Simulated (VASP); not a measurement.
# H4CN2O (P-42_1m) in VASP: single point with PBE

Aim: the single point of H4CN2O with PBE.

Everything below comes from runs of VASP 6.6.1. Logs are shortened: lines on timing, memory, paths and dates and some standing lists are left out, and cuts for length are marked.

## 1. The undisturbed crystal

The structure is tetragonal, space group P-42_1m (No. 113). Conventional cell: a = 5.578 Å, b = 5.578 Å, c = 4.686 Å, α = 90.00°, β = 90.00°, γ = 90.00°. Around H (site symmetry m) lie 1 N at 1.01 Å. H (site symmetry m) is surrounded by 1 N at 1.00 Å. Around C (site symmetry 2mm) lie 1 O at 1.26 Å and 2 N at 1.34 Å. N (site symmetry m) is surrounded by 2 H at 1.00 to 1.01 Å. O (site symmetry 2mm) has 1 C at 1.26 Å as nearest neighbours.

## 2. Single point, PBE (ions relaxed at fixed cell)

INCAR

```
PREC = Accurate
ENCUT = 520
EDIFF = 1E-6
ISMEAR = -1
SIGMA = 0.02
LREAL = Auto
LASPH = True
NELM = 100
ALGO = Fast
ISIF = 2
LWAVE = False
LCHARG = False
GGA = PE
NBANDS = 38
```

KPOINTS

```
regular mesh
0
Gamma
  5 5 5
```

POSCAR

```
H4CN2O
1.0
    5.5780000000      0.0000000000      0.0000000000
    0.0000000000      5.5780000000      0.0000000000
    0.0000000000      0.0000000000      4.6860000000
H C N O
8 2 4 2
Direct
    0.2596682991      0.7596682991      0.2843513671
    0.7596682991      0.7403317009      0.7156486329
    0.7403317009      0.2403317009      0.2843513671
    0.2403317009      0.2596682991      0.7156486329
    0.1438348232      0.6438348232      0.9626125241
    0.6438348232      0.8561651768      0.0373874759
    0.8561651768      0.3561651768      0.9626125241
    0.3561651768      0.1438348232      0.0373874759
    0.0000000000      0.5000000000      0.3299066366
    0.5000000000      0.0000000000      0.6700933634
    0.1460416685      0.6460416685      0.1801422248
    0.6460416685      0.8539583315      0.8198577752
    0.8539583315      0.3539583315      0.1801422248
    0.3539583315      0.1460416685      0.8198577752
    0.0000000000      0.5000000000      0.6015177056
    0.5000000000      0.0000000000      0.3984822944
```

Potentials or basis: VASP PAW PBE potentials, release 64 (H, C, N, O).

Run with:

```console
cat potpaw_PBE.64/H/POTCAR potpaw_PBE.64/C/POTCAR potpaw_PBE.64/N/POTCAR potpaw_PBE.64/O/POTCAR > POTCAR
mpirun -np 1 vasp_std > vasp.out
```

OUTCAR:

```text
PREC = Accurate
   ENCUT = 520
   EDIFF = 1E-6
   ISMEAR = -1
   LREAL = Auto
   LASPH = True
   NELM = 100
   ISIF = 2
   GGA = PE

 ion  position               nearest neighbor table
   1  0.260  0.760  0.284-  11 1.02
   2  0.760  0.740  0.716-  12 1.02
   3  0.740  0.240  0.284-  13 1.02
   4  0.240  0.260  0.716-  14 1.02
   5  0.144  0.644  0.963-  11 1.02
   6  0.644  0.856  0.037-  12 1.02
   7  0.856  0.356  0.963-  13 1.02
   8  0.356  0.144  0.037-  14 1.02
   9  0.000  0.500  0.330-  15 1.27  13 1.35  11 1.35
  10  0.500  0.000  0.670-  16 1.27  14 1.35  12 1.35
  11  0.146  0.646  0.180-   5 1.02   1 1.02   9 1.35
  12  0.646  0.854  0.820-   6 1.02   2 1.02  10 1.35
  13  0.854  0.354  0.180-   7 1.02   3 1.02   9 1.35
  14  0.354  0.146  0.820-   8 1.02   4 1.02  10 1.35
  15  0.000  0.500  0.602-   9 1.27
  16  0.500  0.000  0.398-  10 1.27

  LATTYP: Found a simple tetragonal cell.
 ALAT       =     5.5780000000
 C/A-ratio  =     0.8400860523

  Lattice vectors:

 A1 = (   5.5780000000,   0.0000000000,   0.0000000000)
 A2 = (   0.0000000000,   5.5780000000,   0.0000000000)
 A3 = (   0.0000000000,   0.0000000000,   4.6860000000)

Analysis of symmetry for initial positions (statically):
=====================================================================
 Subroutine PRICEL returns:
 Original cell was already a primitive cell.

 Routine SETGRP: Setting up the symmetry group for a
 simple tetragonal supercell.

 Subroutine GETGRP returns: Found  8 space group operations
 (whereof  4 operations were pure point group operations)
 out of a pool of 16 trial point group operations.

The static configuration has the point symmetry S_4 .
 The point group associated with its full space group is D_2d.

Analysis of symmetry for dynamics (positions and initial velocities):
=====================================================================
 Subroutine PRICEL returns:
 Original cell was already a primitive cell.

 Routine SETGRP: Setting up the symmetry group for a
 simple tetragonal supercell.

 Subroutine GETGRP returns: Found  8 space group operations
 (whereof  4 operations were pure point group operations)
 out of a pool of 16 trial point group operations.

The dynamic configuration has the point symmetry S_4 .
 The point group associated with its full space group is D_2d.

 Subroutine INISYM returns: Found  8 space group operations
 (whereof  4 operations are pure point group operations),
 and found     1 'primitive' translations

----------------------------------------------------------------------------------------

                                     Primitive cell

  volume of cell :     145.8006

  direct lattice vectors                    reciprocal lattice vectors
     5.578000000  0.000000000  0.000000000     0.179275726  0.000000000  0.000000000
     0.000000000  5.578000000  0.000000000     0.000000000  0.179275726  0.000000000
     0.000000000  0.000000000  4.686000000     0.000000000  0.000000000  0.213401622

  length of vectors
     5.578000000  5.578000000  4.686000000     0.179275726  0.179275726  0.213401622

  position of ions in fractional coordinates (direct lattice)
     0.259668299  0.759668299  0.284351367
     0.759668299  0.740331701  0.715648633
     0.740331701  0.240331701  0.284351367
     0.240331701  0.259668299  0.715648633
     0.143834823  0.643834823  0.962612524
     0.643834823  0.856165177  0.037387476
[... 8 lines left out ...]
     0.000000000  0.500000000  0.601517706
     0.500000000  0.000000000  0.398482294

  ion indices of the primitive-cell ions
   primitive index   ion index
                 1           1
                 2           2
                 3           3
                 4           4
                 5           5
                 6           6
[... 8 lines left out ...]
                15          15
                16          16

----------------------------------------------------------------------------------------

 KPOINTS: regular mesh

Automatic generation of k-mesh.
 Grid dimensions read from file:
 generate k-points for:    5    5    5

 Generating k-lattice:

  Cartesian coordinates                     Fractional coordinates (reciprocal lattice)
     0.035855145  0.000000000  0.000000000     0.200000000  0.000000000  0.000000000
     0.000000000  0.035855145  0.000000000     0.000000000  0.200000000  0.000000000
     0.000000000  0.000000000  0.042680324     0.000000000  0.000000000  0.200000000

  Length of vectors
     0.035855145  0.035855145  0.042680324

  Shift w.r.t. Gamma in fractional coordinates (k-lattice)
     0.000000000  0.000000000  0.000000000

 Subroutine IBZKPT returns following result:
 ===========================================

 Found     18 irreducible k-points:

 Following reciprocal coordinates:
            Coordinates               Weight
  0.000000  0.000000  0.000000      1.000000
  0.200000  0.000000  0.000000      4.000000
  0.400000  0.000000  0.000000      4.000000
  0.200000  0.200000  0.000000      4.000000
  0.400000  0.200000  0.000000      8.000000
  0.400000  0.400000  0.000000      4.000000
[... 10 lines left out ...]
  0.400000  0.200000  0.400000     16.000000
  0.400000  0.400000  0.400000      8.000000
   k-points           NKPTS =     18   k-points in BZ     NKDIM =     18   number of bands    NBANDS=     38
   number of dos      NEDOS =    301   number of ions     NIONS =     16
   total plane-waves  NPLWV =  63504
   dimension x,y,z NGX =    42 NGY =   42 NGZ =   36
   dimension x,y,z NGXF=    84 NGYF=   84 NGZF=   72
   ions per type =               8   2   4   2
   NGX,Y,Z   is equivalent  to a cutoff of  12.52, 12.52, 12.77 a.u.
   NGXF,Y,Z  is equivalent  to a cutoff of  25.04, 25.04, 25.54 a.u.
 SYSTEM =  unknown system
   PREC   = accura    normal or accurate (medium, high low for compatibility)
   ISTART =      0    job   : 0-new  1-cont  2-samecut
   ICHARG =      2    charge: 1-file 2-atom 10-const
   ISPIN  =      1    spin polarized calculation?
   LNONCOLLINEAR =      F non collinear calculations
   LSORBIT =      F    spin-orbit coupling
   LASPH  =      T    aspherical Exc in radial PAW
   ENCUT  =  520.0 eV  38.22 Ry    6.18 a.u.  10.37 10.37  8.71*2*pi/ulx,y,z
   NELM   =    100;   NELMIN=  2; NELMDL= -5     # of ELM steps
   EDIFF  = 0.1E-05   stopping-criterion for ELM
   LREAL  =      T    real-space projection
   EDIFFG = 0.1E-04   stopping-criterion for IOM
   NSW    =      0    number of steps for IOM
   IBRION =     -1    ionic relax: 0-MD 1-quasi-New 2-CG
   NFREE  =      0    steps in history (QN), initial steepest desc. (CG)
   ISIF   =      2    stress and relaxation
   ISYM   =      2    0-nonsym 1-usesym 2-fastsym
   POTIM  = 0.5000    time-step for ionic-motion
   TEBEG  =    0.0;   TEEND  =   0.0 temperature during run
   PSTRESS=    0.0 pullay stress
   NELECT =      48.0000    total number of electrons
   NUPDOWN=      -1.0000    fix difference up-down
   EMIN   =  10.00;   EMAX   =-10.00  energy-range for DOS
   EFERMI =   0.00;   METHOD = LEGACY
   ISMEAR =    -1;   SIGMA  =   0.02  broadening in eV -4-tet -1-fermi 0-gaus
   EFERMI_NEDOS =   21; number of points for ismear=-14 and -15
   IALGO  =     68    algorithm
   IMIX   =      4    mixing-type and parameters
     AMIX     =   0.40;   BMIX     =  1.00
     AMIX_MAG =   1.60;   BMIX_MAG =  1.00
  volume/ion in A,a.u.               =       9.11        61.49
  Fermi-wavevector in a.u.,A,eV,Ry     =   1.130409  2.136163 17.385847  1.277824
  Thomas-Fermi vector in A             =   2.267105
   LORBIT       =      0    0 simple, 1 ext, 2 COOP (PROOUT), +10 PAW based schemes
   GGA     = PE    functional components
   LHFCALC =     F    Hartree Fock is set to
   AEXX    =    0.0000 exact exchange contribution
   IVDW    =     0    specifies the selected vdW correction
   LEPSILON=     F    determine dielectric tensor
   LRPA    =     F    only Hartree local field effects (RPA)
 non-spin polarized calculation
 RMM-DIIS sequential band-by-band and
  energy-cutoff  :      520.00
  volume of cell :      145.80
 maximum number of plane-waves:      3957
 NGX is ok and might be reduce to    42
   NGX = 21   NGY = 21   NGZ = 17

 number of electron      47.9999983 magnetization

 Free energy of the ion-electron system (eV)
  ---------------------------------------------------
  ext. energy  EPLUGINS =         0.00000000
  ---------------------------------------------------
  free energy    TOTEN  =       -97.36773580 eV

  energy without entropy =      -97.36773580  energy(sigma->0) =      -97.36773580

 E-fermi :  -0.6966     XC(G=0):  -7.9389

 val. band max:       -1.1427306111   @ k =   0.0000   0.0000   0.0000
 cond. band min:       3.9807010110   @ k =   0.0000   0.0000   0.0000
 fundamental gap:      5.1234316222
 Fermi energy:        -0.6966052954

 k-point     1 :       0.0000    0.0000    0.0000
  band No.  band energies     occupation
      1     -21.5839      2.00000
      2     -21.3873      2.00000
      3     -18.0689      2.00000
      4     -18.0181      2.00000
      5     -16.9805      2.00000
      6     -16.9805      2.00000
[... 28 lines left out ...]
     35      10.1766      0.00000
     36      10.2426      0.00000

 k-point     2 :       0.2000    0.0000    0.0000
  band No.  band energies     occupation
      1     -21.5654      2.00000
      2     -21.4065      2.00000
      3     -18.0638      2.00000
      4     -18.0227      2.00000
      5     -16.9799      2.00000
      6     -16.9798      2.00000
[... 28 lines left out ...]
     35       9.8155      0.00000
     36      10.1901      0.00000
[... 583 lines left out ...]
     35       9.4945      0.00000
     36       9.9486      0.00000

 k-point    18 :       0.4000    0.4000    0.4000
  band No.  band energies     occupation
      1     -21.3996      2.00000
      2     -21.3853      2.00000
      3     -18.3162      2.00000
      4     -18.2791      2.00000
      5     -16.9691      2.00000
      6     -16.9604      2.00000
[... 28 lines left out ...]
     35       9.9435      0.00000
     36      10.4036      0.00000
 [bands above 36 left out]

------------------------ aborting loop because EDIFF is reached ----------------------------------------

  FORCE on cell =-STRESS in cart. coord.  units (eV):
  Direction    XX          YY          ZZ          XY          YZ          ZX
  --------------------------------------------------------------------------------------
  -------------------------------------------------------------------------------------
  Total        0.7046902      0.7046902      1.2960108      0.0000000      0.0000000     -0.0000000
  in kB        7.7437179      7.7437179     14.2416362      0.0000000      0.0000000     -0.0000000
  external PRESSURE =       9.9096907 kB  Pullay stress =       0.0000000 kB

 VOLUME and BASIS-vectors are now :
 -----------------------------------------------------------------------------
  energy-cutoff  :      520.00
  volume of cell :      145.80
      direct lattice vectors                 reciprocal lattice vectors
     5.578000000  0.000000000  0.000000000     0.179275726  0.000000000  0.000000000
     0.000000000  5.578000000  0.000000000     0.000000000  0.179275726  0.000000000
     0.000000000  0.000000000  4.686000000     0.000000000  0.000000000  0.213401622

 POSITION                                       TOTAL-FORCE (eV/Angst)
 -----------------------------------------------------------------------------------
      1.44843      4.23743      1.33247        -0.013423     -0.013423     -0.020029
      4.23743      4.12957      3.35353        -0.013423      0.013423      0.020029
      4.12957      1.34057      1.33247         0.013423      0.013423     -0.020029
      1.34057      1.44843      3.35353         0.013423     -0.013423      0.020029
      0.80231      3.59131      4.51080        -0.000077     -0.000077      0.023834
      3.59131      4.77569      0.17520        -0.000077      0.000077     -0.023834
[... 8 lines left out ...]
      0.00000      2.78900      2.81871        -0.000000      0.000000      0.304372
      2.78900      0.00000      1.86729         0.000000      0.000000     -0.304372
 -----------------------------------------------------------------------------------
    total drift:                                0.000000      0.000000     -0.000000

  FREE ENERGIE OF THE ION-ELECTRON SYSTEM (eV)
  ---------------------------------------------------
  free  energy   TOTEN  =       -97.3677357983 eV

  energy  without entropy=      -97.3677357983  energy(sigma->0) =      -97.36773580
```

Run time: 3.4 min. Hardware: 1 thread of AMD EPYC 7R43 (Zen 3), shared host; peak memory 0.23 GiB.

Results:

| Quantity | Value |
| --- | --- |
| Free energy | -97.3677 eV |
| Pressure | 1.0 GPa |
| Largest force | 0.304 eV/Å |
| Band gap on the k mesh | 5.12 eV, direct |

Forces on the atoms (eV/Å):
```
H   -0.013 -0.013 -0.020
H   -0.013  0.013  0.020
H    0.013  0.013 -0.020
H    0.013 -0.013  0.020
H    0.000  0.000  0.024
H    0.000  0.000 -0.024
H    0.000  0.000  0.024
H    0.000  0.000 -0.024
C    0.000  0.000 -0.253
C    0.000  0.000  0.253
N    0.032  0.032 -0.024
N    0.032 -0.032  0.024
N   -0.032 -0.032 -0.024
N   -0.032  0.032  0.024
O    0.000  0.000  0.304
O    0.000  0.000 -0.304
```

Caveat: an odd mesh through Γ misses points on the zone boundary, where band edges often lie.
